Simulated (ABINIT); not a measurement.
Wanted: the native input for an ABINIT 10.8.3 (patched build) run.

```
Task                : band structure
Functional          : TB-mBJ
Potentials or basis : JTH PAW LDA v2.0
Cutoff              : 707 eV
k mesh              : 7 × 7 × 7
Occupations         : fermi-dirac, width 0.05 eV
Spin                : no spin polarisation
Fine-grid cutoff    : 1306.15 eV
```

The system is SnS.

```
CELL_PARAMETERS angstrom
0.00000 3.26514 3.26514
3.26514 0.00000 3.26514
3.26514 3.26514 0.00000
ATOMIC_POSITIONS crystal
Sn 0.00000 0.00000 0.00000
S 0.25000 0.25000 0.25000
```

Measurements of this composition are mostly on another form, of space group No. 62.

These files were run (other wordings do the same):

run.abi

```
# Datasets: ground state, then fixed potential
ndtset 2

# Pseudopotentials
pp_dirpath "./"
pseudos "Sn.LDA_PW-JTH.xml, S.LDA_PW-JTH.xml"

# Structure
acell 3*1.0
rprim
     0.0000000000     6.1702241380     6.1702241380
     6.1702241380     0.0000000000     6.1702241380
     6.1702241380     6.1702241380     0.0000000000
ntypat 2
znucl 50 16
natom 2
typat 1 2
xred
     0.0000000000     0.0000000000     0.0000000000
     0.2500000000     0.2500000000     0.2500000000

# Plane-wave basis
ecut 707.496042 eV
pawecutdg 48.0

# Exchange and correlation
ixc -208012
usekden 1
pawxcdev 0

# Bands and occupations
occopt 3
tsmear 0.05 eV

# SCF cycle
nstep 100
diemix 0.3
optforces 0
optstress 0

# Output
iomode 3
prtwf 0
prteig 0
prtebands 0
enunit 1
prtden1 1
prtkden1 1
prtvha1 1
prtvclmb1 1
prtpot1 1

# Dataset 1
kptopt1 1
ngkpt1 7 7 7
nshiftk1 1
shiftk1 0.0 0.0 0.0
nband1 14
tolvrs1 1.0e-7

# Dataset 2: bands along G-X-W-K-G-L-U-W-L-K
iscf2 -2
getden2 1
getkden2 1
nband2 20
nbdbuf2 4
tolwfr2 1.0e-11
kptopt2 -9
ndivsm2 5
prteig2 1
kptbounds2
     0.0000000000     0.0000000000     0.0000000000
     0.5000000000     0.0000000000     0.5000000000
     0.5000000000     0.2500000000     0.7500000000
     0.3750000000     0.3750000000     0.7500000000
     0.0000000000     0.0000000000     0.0000000000
     0.5000000000     0.5000000000     0.5000000000
     0.6250000000     0.2500000000     0.6250000000
     0.5000000000     0.2500000000     0.7500000000
     0.5000000000     0.5000000000     0.5000000000
     0.3750000000     0.3750000000     0.7500000000
```

Potentials or basis: JTH PAW LDA v2.0.

Command:

```bash
$ abinit run.abi > log 2>&1
```

It gave:

| Property | Result |
| --- | --- |
| Band gap on the k mesh | 1.14 eV, indirect (least direct gap 1.49 eV) |
| Band gap along the path | 0.97 eV, indirect (least direct gap 1.42 eV) |
| Valence electrons inside the program's atomic spheres | Sn 11.73; S 3.56 |

Caveat: the constant c of TB-mBJ comes from the pseudo density here, which moves gaps by up to 0.3 eV between sets of potentials; spin-orbit coupling is left out, which moves the levels of the heavy elements; the mesh misses the band edges, which the band path finds closer together.

Wall time 14 min on 1 thread of Intel(R) Xeon(R) Platinum 8488C (Sapphire Rapids), with other jobs on the host, peak memory 0.25 GiB.
